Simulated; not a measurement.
# TiGa (P4/mmm): a series of runs

Runs on TiGa. Level: PBE. Tasks: single point.

Everything below comes from runs of the program. Logs are shortened: lines on timing, memory, paths and dates and some standing lists are left out, and cuts for length are marked.

## Step 1: The structure

The structure is tetragonal, space group P4/mmm (No. 123). Conventional cell: a = 2.796 Å, b = 2.796 Å, c = 3.953 Å, α = 90.00°, β = 90.00°, γ = 90.00°. Around Ga (site symmetry 4/mmm) lie 8 Ti at 2.80 Å and 4 Ga at 2.80 Å. Ti (site symmetry 4/mmm) is surrounded by 8 Ga at 2.80 Å and 4 Ti at 2.80 Å.

The cell comes from a database or a generator and needn't be the stable form of this composition.

## Step 2: Single point, PBE, 14.52 Å³/atom (volume scaled by 0.94)

input.yaml

```yaml
crystal:
  lattice:
    - [2.738884351, 0.0, 0.0]
    - [0.0, 2.738884351, 0.0]
    - [0.0, 0.0, 3.8721941937]
  atoms:
    - { symbol: Ga, position: [0.0, 0.0, 0.0] }
    - { symbol: Ti, position: [0.5, 0.5, 0.5] }
kpoints:
  mp_grid: { grid: [9, 9, 7] }
scf:
  occupations: { method: fermi_dirac, width: 0.05 }
hamiltonian:
  xc: pbe
  pseudopotentials: { kind: all_electron, lapw: { basis_error: 0.0005 } }
output:
  forces: true
  stress: true
  eigenvalues: true
```

Potentials or basis: all-electron LAPW, scalar-relativistic.

Command:

```console
> dft run input.yaml --threads 1 --pin off --max-ram 3072MiB --backend cpu --events-out ev --progress --plain --runs-dir out
```

The log of the run:

```text
Warning: RAYON_NUM_THREADS=1 ignored (pool sized by the plan → 1); use --threads N
LAPW: plane waves up to 8.372 Å⁻¹, error target 5.0e-4 eV per atom; small_component_spin mean_spin; Ti in spheres of 1.369 Å, 12 of its electrons in bands, Dirac shells []; Ga in spheres of 1.369 Å, 21 of its electrons in bands, Dirac shells [] (how accurate: hamiltonian.pseudopotentials.lapw.basis_error, Limitations)
Engine: dft, aarch64-unknown-linux-gnu
Pseudopotentials: kind: all_electron
Pseudopotential: Ga, LAPW, valence charge 21, lapw/all_electron/scalar/gaussian/Ga, Koelling and Harmon's equation, gaussian nucleus
Pseudopotential: Ti, LAPW, valence charge 12, lapw/all_electron/scalar/gaussian/Ti, Koelling and Harmon's equation, gaussian nucleus
Functional definition: PBE
  parameter kappa = 0.804
  parameter beta = 0.06672455060314922
  exchange = pbe_x(kappa = kappa, mu = beta*pi^2/3)
  correlation = pbe_c(beta = beta)
Crystal: 2 atoms, lattice volume = 29.047 Å³
Basis set: ecut = 267.028225390873 eV, 287 PW (Γ), exchange–correlation at level 2
Bands: 21, of which v1, the nominal top of the filled ones, is band 17 counted from 1 (16 counted from 0)
Symmetry: 16 space group operations
Space group: P4/mmm (ITA 123), of the structure as read, at distance tolerance 3.1e-5 Å
k-points: 60 of 567
Non-local potential: Ga, projectors of the file, none
Non-local potential: Ti, projectors of the file, none
Initial density: superposition of atomic densities (chi_scale 0.1, normalization cell, long waves kept (reshape's long-wave potential 0.00 eV rms))
Initial wavefunctions: plane waves of lowest kinetic energy (no species holds an atomic orbital)
Functional: x = pbe(κ = 0.804, μ = 0.2195149727645171), c = pbe(β = 0.06672455060314922)
iter 1 solved again at ethr=1.13e-3 eV; its pass at ethr=1.00e-1 eV (dr2=3.74e-1 eV) is discarded
SCF iter   1: F=—  HF=-76134.382546 eV  |F-HF|=—  |Δ(HF+E_count)|=         —  Δρ=2.59e-2  dr2=3.75e-1  ethr=1.13e-3  ⟨swp⟩=2.2  Hψ=8352  notcnv=0
preconditioner: auto → none  [insulator: Δε(μ)=0.138 eV  Ē_g=18.025 eV  σ=0.050 eV  W_gap=0.52  n_scr=6 (ndim 8)  ℏωp=33.0 eV  f_vac=0.000  D(μ)=0.60/eV (n_scr^D=2)  ε∞_Penn≈4.4]
SCF iter   2: F=—  HF=-76134.110887 eV  |F-HF|=—  |Δ(HF+E_count)|=   2.72e-1  Δρ=1.16e-2  dr2=6.90e-2  ethr=1.13e-3  ⟨swp⟩=3.0  Hψ=4119  notcnv=0
SCF iter   3: F=—  HF=-76134.054665 eV  |F-HF|=—  |Δ(HF+E_count)|=   5.62e-2  Δρ=6.17e-3  dr2=2.32e-2  ethr=2.09e-4  ⟨swp⟩=2.3  Hψ=3980  notcnv=0  defer=1
iter 4 solved again at ethr=5.40e-6 eV; its pass at ethr=7.02e-5 eV (dr2=1.78e-3 eV) is discarded
SCF iter   4: F=—  HF=-76134.043241 eV  |F-HF|=—  |Δ(HF+E_count)|=         —  Δρ=2.78e-3  dr2=1.78e-3  ethr=5.40e-6  ⟨swp⟩=2.0  Hψ=6507  notcnv=0
the basis was enlarged: its passes take 1.1 MiB over the memory plan, 1 of 1 planned eigensolver slots
SCF iter   5: F=—  HF=-76134.042027 eV  |F-HF|=—  |Δ(HF+E_count)|=   1.21e-3  Δρ=1.20e-3  dr2=3.06e-4  ethr=5.40e-6  ⟨swp⟩=2.0  Hψ=3708  notcnv=0
SCF iter   6: F=—  HF=-76134.042121 eV  |F-HF|=—  |Δ(HF+E_count)|=   9.40e-5  Δρ=2.05e-4  dr2=9.37e-6  ethr=9.28e-7  ⟨swp⟩=2.0  Hψ=3709  notcnv=0
SCF iter   7: F=—  HF=-76134.042128 eV  |F-HF|=—  |Δ(HF+E_count)|=   7.72e-6  Δρ=1.72e-5  dr2=6.61e-8  ethr=2.84e-8  ⟨swp⟩=2.0  Hψ=3708  notcnv=0
SCF iter   8: F=-76134.042128 eV  HF=-76134.042128 eV  |F-HF|=1.18e-9  |Δ(HF+E_count)|=   9.77e-8  Δρ=1.37e-6  dr2=3.60e-10  ethr=2.00e-10  ⟨swp⟩=2.1  Hψ=3713  notcnv=0
SCF 1 converged in 8 iterations: F = -76134.042128 eV  dr2 = 3.60e-10
SCF converged after 8 iterations
Free energy (F): -76134.042128 eV
Harris-Foulkes:  -76134.042128 eV  (|F-HF|=1.18e-9)
Internal energy: -76134.030960 eV  (E = F + TS)
E sigma→0 (E₀):  -76134.036544 eV
Entropy (-TS):   -0.011169 eV (-5.584 meV/atom)
Fermi energy:    16.414192 eV
--- Per-component energies (eV) ---
  E_band       = -789.005613
  E_kinetic    = 77404.194040
  E_xc         = -3210.975879
  E_electrostatic = -150327.249121  (all electrons and nuclei)
  E_smearing   = -0.011169  (= −TS)
  E_closure    = 0.000000  (closes the sum)
  E_atoms      = -76123.565609  (free atoms, spherical and without spin; not in F)
  Σ components = -76134.042128   (vs F -76134.042128, Δ=0.00e0)
  Basis errors (estimates in eV, not in F): energy 8.7e-5 per atom: plane waves 6.6e-5 (3.3e-5 summed), levels above the bands 1.2e-44, relativity 7.8e-9, radial functions 2.1e-5, core shells 1.3e-7; eigenvalues (radial functions only) 5.3e-7; not estimated: angular momenta, meshes, grids; target (lapw.basis_error) 5.0e-4; muffin-tin radii Ti 1.369 Å, Ga 1.369 Å
--- Forces (eV/Å), atoms counted from 1 ---
  atom   1  Ga     0.00000000     0.00000000     0.00000000
  atom   2  Ti     0.00000000     0.00000000     0.00000000
  max |Σ_I F_I| component: 3.08e-33 eV/Å
--- Stress (GPa, compression-positive) ---
       11.319635       0.000000       0.000000
        0.000000      11.319635       0.000000
        0.000000       0.000000      11.314289
  P = ⅓ Tr σ = 11.3179 GPa (113.179 kbar)
--- Band table (eV; the first three rows and the last of 60) ---
  k-point 0: bands = ["-127.0367", "-77.7784", "-77.7784", "-77.7273", "-40.1195", "-16.5632", "-16.0148", "-16.0148", "1.4997", "1.6930", "1.9241", "1.9241", "1.9819", "5.7632", "14.6542", "15.4354", "16.0084", "18.8421", "18.8421", "19.9924", "23.7388"]
  k-point 1: bands = ["-127.0367", "-77.7784", "-77.7784", "-77.7273", "-40.1193", "-16.5700", "-16.0147", "-16.0147", "1.5010", "1.7003", "1.9257", "1.9257", "1.9821", "5.9691", "13.6867", "15.4453", "16.4398", "18.6968", "18.6968", "19.9920", "24.6092"]
  k-point 2: bands = ["-127.0367", "-77.7784", "-77.7784", "-77.7273", "-40.1186", "-16.5851", "-16.0145", "-16.0145", "1.5038", "1.7166", "1.9295", "1.9295", "1.9825", "6.5291", "12.1217", "15.4677", "16.8445", "18.4081", "18.4081", "19.9909", "26.3192"]
  k-point 59: bands = ["-127.0360", "-77.7844", "-77.7844", "-77.7264", "-39.9592", "-16.5421", "-16.5398", "-16.4338", "1.6104", "1.7618", "1.7649", "1.9976", "2.1226", "12.8094", "13.4396", "13.6646", "17.1453", "18.4590", "20.1729", "20.2113", "21.5070"]
```

It took 12 s on 1 thread of Arm Neoverse V1, shared host; peak memory 0.36 GiB.

What came out:

```
Free energy            : -76134.0421 eV
Pressure               : 11.3 GPa
Band gap on the k mesh : none (metal or under the smearing width)
```

## Step 3: Single point, PBE, 14.83 Å³/atom (volume scaled by 0.96)

Changes to input.yaml since step 2:

```diff
@@ -2,5 +2,5 @@
   lattice:
-    - [2.738884351, 0.0, 0.0]
-    - [0.0, 2.738884351, 0.0]
-    - [0.0, 0.0, 3.8721941937]
+    - [2.7581729045, 0.0, 0.0]
+    - [0.0, 2.7581729045, 0.0]
+    - [0.0, 0.0, 3.8994640654]
   atoms:
```

Potentials or basis: all-electron LAPW, scalar-relativistic.

Command:

```console
> dft run input.yaml --threads 1 --pin off --max-ram 3072MiB --backend cpu --events-out ev --progress --plain --runs-dir out
```

Wall time 12 s (1 thread of Arm Neoverse V1, shared host); peak memory 0.36 GiB.

It converged, with:

```
Free energy            : -76134.0793 eV
Pressure               : 8.0 GPa
Band gap on the k mesh : none (metal or under the smearing width)
```

## Step 4: Single point, PBE, 15.14 Å³/atom (volume scaled by 0.98)

Changes to input.yaml since step 3:

```diff
@@ -2,5 +2,5 @@
   lattice:
-    - [2.7581729045, 0.0, 0.0]
-    - [0.0, 2.7581729045, 0.0]
-    - [0.0, 0.0, 3.8994640654]
+    - [2.7771953877, 0.0, 0.0]
+    - [0.0, 2.7771953877, 0.0]
+    - [0.0, 0.0, 3.9263577708]
   atoms:
```

Command:

```console
> dft run input.yaml --threads 1 --pin off --max-ram 3072MiB --backend cpu --events-out ev --progress --plain --runs-dir out
```

Run time: 12 s. Hardware: 1 thread of Arm Neoverse V1, shared host; peak memory 0.36 GiB.

The run converged. Its results:

- Free energy: -76134.1043 eV
- Pressure: 5.0 GPa
- Band gap on the k mesh: none (metal or under the smearing width)

## Step 5: Single point, PBE, 15.45 Å³/atom

Changes to input.yaml since step 4:

```diff
@@ -2,5 +2,5 @@
   lattice:
-    - [2.7771953877, 0.0, 0.0]
-    - [0.0, 2.7771953877, 0.0]
-    - [0.0, 0.0, 3.9263577708]
+    - [2.7959607906, 0.0, 0.0]
+    - [0.0, 2.7959607906, 0.0]
+    - [0.0, 0.0, 3.95288802]
   atoms:
```

Command:

```console
> dft run input.yaml --threads 1 --pin off --max-ram 3072MiB --backend cpu --events-out ev --progress --plain --runs-dir out
```

It took 11 s on 1 thread of Arm Neoverse V1, shared host; peak memory 0.36 GiB.

Results (log left out):

```
Free energy            : -76134.1185 eV
Pressure               : 2.3 GPa
Band gap on the k mesh : none (metal or under the smearing width)
```

## Step 6: Single point, PBE, 15.76 Å³/atom (volume scaled by 1.02)

Changes to input.yaml since step 5:

```diff
@@ -2,5 +2,5 @@
   lattice:
-    - [2.7959607906, 0.0, 0.0]
-    - [0.0, 2.7959607906, 0.0]
-    - [0.0, 0.0, 3.95288802]
+    - [2.8144776269, 0.0, 0.0]
+    - [0.0, 2.8144776269, 0.0]
+    - [0.0, 0.0, 3.9790668493]
   atoms:
```

Potentials or basis: all-electron LAPW, scalar-relativistic.

Command:

```console
> dft run input.yaml --threads 1 --pin off --max-ram 3072MiB --backend cpu --events-out ev --progress --plain --runs-dir out
```

It took 12 s on 1 thread of Arm Neoverse V1, shared host; peak memory 0.36 GiB.

The run converged. Its results:

* Free energy: -76134.1227 eV
* Pressure: -0.1 GPa
* Band gap on the k mesh: none (metal or under the smearing width)

## Step 7: Single point, PBE, 16.07 Å³/atom (volume scaled by 1.04)

Changes to input.yaml since step 6:

```diff
@@ -2,5 +2,5 @@
   lattice:
-    - [2.8144776269, 0.0, 0.0]
-    - [0.0, 2.8144776269, 0.0]
-    - [0.0, 0.0, 3.9790668493]
+    - [2.8327539677, 0.0, 0.0]
+    - [0.0, 2.8327539677, 0.0]
+    - [0.0, 0.0, 4.0049056697]
   atoms:
```

Command:

```console
> dft run input.yaml --threads 1 --pin off --max-ram 3072MiB --backend cpu --events-out ev --progress --plain --runs-dir out
```

It took 12 s on 1 thread of Arm Neoverse V1, shared host; peak memory 0.36 GiB.

It converged, with:

```
Free energy            : -76134.1181 eV
Pressure               : -2.3 GPa
Band gap on the k mesh : none (metal or under the smearing width)
```

## Step 8: Single point, PBE, 16.38 Å³/atom (volume scaled by 1.06)

Changes to input.yaml since step 7:

```diff
@@ -2,5 +2,5 @@
   lattice:
-    - [2.8327539677, 0.0, 0.0]
-    - [0.0, 2.8327539677, 0.0]
-    - [0.0, 0.0, 4.0049056697]
+    - [2.8507974731, 0.0, 0.0]
+    - [0.0, 2.8507974731, 0.0]
+    - [0.0, 0.0, 4.0304153108]
   atoms:
```

Command:

```console
> dft run input.yaml --threads 1 --pin off --max-ram 3072MiB --backend cpu --events-out ev --progress --plain --runs-dir out
```

It took 12 s on 1 thread of Arm Neoverse V1, shared host; peak memory 0.36 GiB.

Results (log left out):

- Free energy: -76134.1055 eV
- Pressure: -4.2 GPa
- Band gap on the k mesh: none (metal or under the smearing width)

## Step 9: The reference run

An earlier run on the cell as given: functional PBE; potentials or basis all-electron LAPW, scalar-relativistic; cutoff 237 eV (chosen from the basis error); basis error allowed 0.001 eV/atom; k mesh 9 × 9 × 7; occupations fermi-dirac, width 0.05 eV; no spin polarisation.

* Pressure: 2.3 GPa
* Band gap on the k mesh: none (metal or under the smearing width)
* Loewdin charges: Ga -0.57; Ti +0.62 e
